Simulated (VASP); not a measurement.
# NaCl (Fm-3m) in VASP: a series of runs

One crystal, NaCl, is run at these levels: PBE-EpsX, PBE; tasks: band structure, elastic constants, phonon dispersion.

All numbers are computed with VASP 6.6.1; they aren't measurements. Logs are shortened: lines on timing, memory, paths and dates and some standing lists are left out, and cuts for length are marked.

**Experimental background.**

From a printed reference work, textbook, for a bulk crystal of NaCl at 80 K: high-frequency dielectric constant 2.34.

The results are compared with them further down.

## 1. Starting point

It takes space group Fm-3m (No. 225, cubic). The conventional cell has a = 5.608 Å, b = 5.608 Å, c = 5.608 Å, α = 90.00°, β = 90.00°, γ = 90.00°. Around Na (site symmetry m-3m) lie 6 Cl at 2.80 Å. Around Cl (site symmetry m-3m) lie 6 Na at 2.80 Å.

## 2. Band structure, PBE-EpsX

The input, POSCAR:

```
NaCl                                    
1.0
   -0.0000000000      2.8038634503      2.8038634503
    2.8038634503      0.0000000000      2.8038634503
    2.8038634503      2.8038634503      0.0000000000
  Na              Cl            
     1     1
Direct
     1.0000000000000000    0.0000000000000000    1.0000000000000000
     0.5000000000000000    0.5000000000000000    0.5000000000000000
```

The input, INCAR.step1:

```
ALGO = Normal
EDIFF = 1E-8
ENCUT = 520
GGA = PE
ISIF = 2
ISMEAR = 0
KPAR = 4
LASPH = True
LCHARG = False
LEPSILON = True
LREAL = False
LWAVE = False
NELM = 80
PREC = Accurate
SIGMA = 0.03
```

The input, KPOINTS.step1:

```
Automatic mesh
0
G
  8 8 8
  0 0 0
```

The input, INCAR.step2:

```
ALGO = Normal
EDIFF = 1E-5
ENCUT = 520
GGA = PE
ISIF = 2
ISMEAR = 0
KPAR = 4
LASPH = True
LCHARG = False
LREAL = False
LWAVE = True
NBANDS = 14
NELM = 80
PREC = Accurate
SIGMA = 0.03
```

The input, KPOINTS.step2:

```
k-points
0
Gamma
  6 6 6
```

The input, INCAR.step3:

```
AEXX = 0.3972
ALGO = Normal
EDIFF = 1E-6
ENCUT = 520
GGA = PE
HFRCUT = -1
ISIF = 2
ISMEAR = 0
ISTART = 1
KPAR = 4
LASPH = True
LCHARG = False
LHFCALC = True
LREAL = False
LWAVE = False
NBANDS = 14
NELM = 80
PREC = Accurate
PRECFOCK = Fast
SIGMA = 0.03
```

The input, KPOINTS.step3:

```
k-points
0
Gamma
  6 6 6
```

The input, KPOINTS_OPT:

```
explicit points
6
Reciprocal
 0.0000000000  0.0000000000  0.0000000000 1
 0.3750000000  0.3750000000  0.7500000000 1
 0.5000000000  0.5000000000  0.5000000000 1
 0.6250000000  0.2500000000  0.6250000000 1
 0.5000000000  0.2500000000  0.7500000000 1
 0.5000000000  0.0000000000  0.5000000000 1
```

Potentials or basis: VASP PAW PBE potentials, release 64 (Na_pv, Cl).

Launch:

```
$ cat potpaw_PBE.64/Na_pv/POTCAR potpaw_PBE.64/Cl/POTCAR > POTCAR
$ cp INCAR.step1 INCAR
$ cp KPOINTS.step1 KPOINTS
$ mpirun -np 4 vasp_std > vasp.out
$ cp INCAR.step2 INCAR
$ cp KPOINTS.step2 KPOINTS
$ mpirun -np 4 vasp_std > vasp.out
$ cp INCAR.step3 INCAR
$ cp KPOINTS.step3 KPOINTS
$ mpirun -np 4 vasp_std > vasp.out
```

OUTCAR:

```text
AEXX = 0.3972
   EDIFF = 1E-6
   ENCUT = 520
   GGA = PE
   ISIF = 2
   ISMEAR = 0
   ISTART = 1
   LASPH = True
   LHFCALC = True
   LREAL = False
   NELM = 80
   PREC = Accurate
   PRECFOCK = Fast

 ion  position               nearest neighbor table
   1  0.000  0.000  0.000-
   2  0.500  0.500  0.500-

  LATTYP: Found a face centered cubic cell.
 ALAT       =     5.6077269006

  Lattice vectors:

 A1 = (   0.0000000000,   2.8038634503,   2.8038634503)
 A2 = (   2.8038634503,   0.0000000000,   2.8038634503)
 A3 = (   2.8038634503,   2.8038634503,   0.0000000000)

Analysis of symmetry for initial positions (statically):
=====================================================================
 Subroutine PRICEL returns:
 Original cell was already a primitive cell.

 Routine SETGRP: Setting up the symmetry group for a
 face centered cubic supercell.

 Subroutine GETGRP returns: Found 48 space group operations
 (whereof 48 operations were pure point group operations)
 out of a pool of 48 trial point group operations.

The static configuration has the point symmetry O_h .

Analysis of symmetry for dynamics (positions and initial velocities):
=====================================================================
 Subroutine PRICEL returns:
 Original cell was already a primitive cell.

 Routine SETGRP: Setting up the symmetry group for a
 face centered cubic supercell.

 Subroutine GETGRP returns: Found 48 space group operations
 (whereof 48 operations were pure point group operations)
 out of a pool of 48 trial point group operations.

The dynamic configuration has the point symmetry O_h .

 Subroutine INISYM returns: Found 48 space group operations
 (whereof 48 operations are pure point group operations),
 and found     1 'primitive' translations

----------------------------------------------------------------------------------------

                                     Primitive cell

  volume of cell :      44.0860

  direct lattice vectors                    reciprocal lattice vectors
     0.000000000  2.803863450  2.803863450    -0.178325375  0.178325375  0.178325375
     2.803863450  0.000000000  2.803863450     0.178325375 -0.178325375  0.178325375
     2.803863450  2.803863450  0.000000000     0.178325375  0.178325375 -0.178325375

  length of vectors
[... 90 lines left out ...]
   IALGO  =     38    algorithm
   IMIX   =      1    mixing-type and parameters
     AMIX     =   0.40;   BMIX     =  1.00
     AMIX_MAG =   1.60;   BMIX_MAG =  1.00
  volume/ion in A,a.u.               =      22.04       148.75
  Fermi-wavevector in a.u.,A,eV,Ry     =   1.116908  2.110650 16.973037  1.247483
  Thomas-Fermi vector in A             =   2.253526
   LORBIT       =      0    0 simple, 1 ext, 2 COOP (PROOUT), +10 PAW based schemes
   GGA     = PE    functional components
   LHFCALC =     T    Hartree Fock is set to
   PRECFOCK=fast      Normal, Fast or Accurate (Low or Medium for compatibility)
   ENCUT4O =  -1.0   cutoff for four orbital integrals eV
   NKREDX  =     1    reduce k-point grid by
   NKREDY  =     1    reduce k-point grid by
   NKREDZ  =     1    reduce k-point grid by
   AEXX    =    0.3972 exact exchange contribution
   HFSCREEN=    0.0000 screening length (either q_TF or 0.3 A-1)
   HFSCREENC=   0.0000 screening length for correlation (either q_TF or 0.3 A-1)
   ENCUTFOCK=  -1.0 apply spherical cutoff to Coloumb kernel
   IVDW    =     0    specifies the selected vdW correction
   LEPSILON=     F    determine dielectric tensor
   LRPA    =     F    only Hartree local field effects (RPA)
 non-spin polarized calculation
 Gauss-broadening in eV      SIGMA  =   0.03
  energy-cutoff  :      520.00
  volume of cell :       44.09
 maximum number of plane-waves:      1243
 NGX is ok and might be reduce to    30
  NGX = 18; NGY = 18; NGZ = 18

 number of electron      14.0000003 magnetization

 Free energy of the ion-electron system (eV)
  ---------------------------------------------------
  ext. energy  EPLUGINS =         0.00000000
  ---------------------------------------------------
  free energy    TOTEN  =        -9.36729366 eV

  energy without entropy =       -9.36729366  energy(sigma->0) =       -9.36729366

 E-fermi :  -2.6970     XC(G=0):  -5.4504

 val. band max:       -2.8584098661   @ k =   0.0000   0.0000   0.0000
 cond. band min:       5.6669361911   @ k =   0.0000   0.0000   0.0000
 fundamental gap:      8.5253460572
 Fermi energy:        -2.6970459049

 k-point     1 :       0.0000    0.0000    0.0000
  band No.  band energies     occupation
      1     -26.9485      2.00000
      2     -26.9485      2.00000
      3     -26.9485      2.00000
      4     -17.5019      2.00000
      5      -2.8584      2.00000
      6      -2.8584      2.00000
      7      -2.8584      2.00000
      8       5.6669      0.00000
      9      11.8833      0.00000
     10      11.8833      0.00000
     11      11.8833      0.00000
     12      14.3593      0.00000
     13      14.3593      0.00000
     14      15.4515      0.00000
[... 241 lines left out ...]
      1     -26.9653      2.00000
      2     -26.9594      2.00000
      3     -26.9578      2.00000
      4     -17.0249      2.00000
      5      -4.5343      2.00000
      6      -3.9229      2.00000
      7      -3.6832      2.00000
      8       9.1901      0.00000
      9       9.4398      0.00000
     10      11.3230      0.00000
     11      13.0969      0.00000
     12      16.4261      0.00000
     13      17.6207      0.00000
     14      17.6486      0.00000

------------------------ aborting loop because EDIFF is reached ----------------------------------------

  FORCE on cell =-STRESS in cart. coord.  units (eV):
  Direction    XX          YY          ZZ          XY          YZ          ZX
  --------------------------------------------------------------------------------------
  -------------------------------------------------------------------------------------
  Total        0.0683414      0.0683414      0.0683414     -0.0000000     -0.0000000      0.0000000
  in kB        2.4836700      2.4836700      2.4836700     -0.0000000     -0.0000000      0.0000000
  external PRESSURE =       2.4836700 kB  Pullay stress =       0.0000000 kB

 VOLUME and BASIS-vectors are now :
 -----------------------------------------------------------------------------
  energy-cutoff  :      520.00
  volume of cell :       44.09
      direct lattice vectors                 reciprocal lattice vectors
     0.000000000  2.803863450  2.803863450    -0.178325375  0.178325375  0.178325375
     2.803863450  0.000000000  2.803863450     0.178325375 -0.178325375  0.178325375
     2.803863450  2.803863450  0.000000000     0.178325375  0.178325375 -0.178325375

 POSITION                                       TOTAL-FORCE (eV/Angst)
 -----------------------------------------------------------------------------------
      0.00000      0.00000      0.00000         0.000000      0.000000      0.000000
      2.80386      2.80386      2.80386        -0.000000      0.000000     -0.000000
 -----------------------------------------------------------------------------------
    total drift:                               -0.000000     -0.000000     -0.000000

  FREE ENERGIE OF THE ION-ELECTRON SYSTEM (eV)
  ---------------------------------------------------
  free  energy   TOTEN  =        -9.3672936620 eV

  energy  without entropy=       -9.3672936620  energy(sigma->0) =       -9.36729366
```

OUTCAR.step1:

```text
EDIFF = 1E-8
   ENCUT = 520
   GGA = PE
   ISIF = 2
   ISMEAR = 0
   LASPH = True
   LEPSILON = True
   LREAL = False
   NELM = 80
   PREC = Accurate

[... 619 lines left out ...]
  x     0.00000     0.00000     0.00000     0.00000     0.00000     0.00000
  y     0.00000     0.00000     0.00000     0.00000     0.00000     0.00000
  z     0.00000     0.00000     0.00000     0.00000     0.00000     0.00000

 BORN EFFECTIVE CHARGES (including local field effects) (in |e|, cummulative output)
 ---------------------------------------------------------------------------------
 ion    1
    1     1.09211     0.00000     0.00000
    2     0.00000     1.09211     0.00000
    3     0.00000     0.00000     1.09211
 ion    2
    1    -1.09211     0.00000     0.00000
    2     0.00000    -1.09211     0.00000
    3     0.00000     0.00000    -1.09211
```

Wall time 3.5 min (4 MPI ranks of AMD EPYC 9R45 (Zen 5), shared host); peak memory 0.2 GiB.

What came out:

* Free energy: -9.3673 eV
* Pressure: 0.2 GPa
* Band gap on the k mesh: 8.53 eV, direct
* Band gap along the path: 8.53 eV, direct

Levels at points of the mesh, in eV from the valence-band top:
| k point | band 3 | band 4 | band 5 | band 6 | band 7 | band 8 | band 9 | band 10 | band 11 | band 12 |
| --- | --- | --- | --- | --- | --- | --- | --- | --- | --- | --- |
| (0.00, 0.00, 0.00) | -24.09 | -14.64 | 0.00 | 0.00 | 0.00 | 8.53 | 14.74 | 14.74 | 14.74 | 17.22 |
| (0.50, 0.00, 0.00) | -24.09 | -14.24 | -2.21 | -0.31 | -0.31 | 10.63 | 14.56 | 14.67 | 14.67 | 18.82 |
| (0.50, 0.50, 0.00) | -24.10 | -14.18 | -1.94 | -0.70 | -0.70 | 11.12 | 11.36 | 15.15 | 18.87 | 18.87 |

Caveat: the PAW data sets were made with another functional, which shifts forces and pressure a little.

## 3. Elastic constants, PBE

This run uses another cell than the first one, of 17.64 Å³/atom, 0.800 times its volume.

The input, POSCAR:

```
NaCl
1.0
    0.0000000000      2.6029263654      2.6029263654
    2.6029263654      0.0000000000      2.6029263654
    2.6029263654      2.6029263654      0.0000000000
  Na              Cl
     1     1
Direct
     0.0000000000000000    0.0000000000000000    0.0000000000000000
     0.5000000000000000    0.5000000000000000    0.5000000000000000
```

The input, INCAR.step1:

```
ALGO = Normal ; EDIFF = 1E-8
EDIFFG = -0.002 ; ENCUT = 600
GGA = PE ; IBRION = 2
ISIF = 3 ; ISMEAR = 0
LASPH = True ; LCHARG = False
LREAL = False ; LWAVE = False
NELM = 80 ; NSW = 40
PREC = Accurate ; PSTRESS = 120.0
SIGMA = 0.03
```

The input, INCAR.step2:

```
ALGO = Normal ; EDIFF = 1E-8
ENCUT = 600 ; GGA = PE
IBRION = 6 ; ISIF = 3
ISMEAR = 0 ; LASPH = True
LCHARG = False ; LREAL = False
LWAVE = False ; NELM = 80
NFREE = 2 ; NSW = 1
POTIM = 0.015 ; PREC = Accurate
PSTRESS = 120.0 ; SIGMA = 0.03
```

The input, KPOINTS:

```
k-points
0
Gamma
  8 8 8
```

Potentials or basis: VASP PAW PBE potentials, release 64 (Na_pv, Cl).

Launch:

```
$ cat potpaw_PBE.64/Na_pv/POTCAR potpaw_PBE.64/Cl/POTCAR > POTCAR
$ cp INCAR.step1 INCAR
$ mpirun -np 1 vasp_std > vasp.out
$ cp CONTCAR POSCAR
$ cp INCAR.step2 INCAR
$ mpirun -np 1 vasp_std > vasp.out
```

Wall time 5.7 min (1 thread of Intel Xeon 6975P-C (Granite Rapids), shared host); peak memory 0.26 GiB.

The run converged. Its results:

* Elastic constants C11, C12, C44: 161, 28, 13 GPa
* Voigt bulk modulus: 73 GPa
* Highest phonon frequency at Γ, LO-TO splitting left out: 273 cm⁻¹

Phonon frequencies in cm⁻¹ (negative: imaginary):
| q point | frequencies |
| --- | --- |
| (0.000, 0.000, 0.000) | 0 0 0 273 273 273 |

Elastic tensor in Voigt notation (GPa, in the Cartesian axes of the cell as first typed):
```
161  28  28   0   0   0
 28 161  28   0   0   0
 28  28 161   0   0   0
  0   0   0  13   0   0
  0   0   0   0  13   0
  0   0   0   0   0  13
```

Clamped-ion elastic tensor (GPa):
```
161  28  28   0   0   0
 28 161  28   0   0   0
 28  28 161   0   0   0
  0   0   0  13   0   0
  0   0   0   0  13   0
  0   0   0   0   0  13
```

Pressure term: the cell is under a pressure of 12.0 GPa, the mean of the first three numbers on OUTCAR's first "in kB" line. That line isn't among those quoted here. By convention, VASP's IBRION = 6 tables give the curvature of the energy in logarithmic strain, while the moduli and stability follow from the slopes of stress against strain. In a stressed cell the two differ by the pressure in the nine constants of the upper-left block (C11, C12, …, C33). So 12.0 GPa was added to those nine, and the others, such as C44, are unchanged. That makes C11 161 GPa in place of 149, and the Voigt bulk modulus 73 GPa in place of 61.

[end of part 1 of 2]
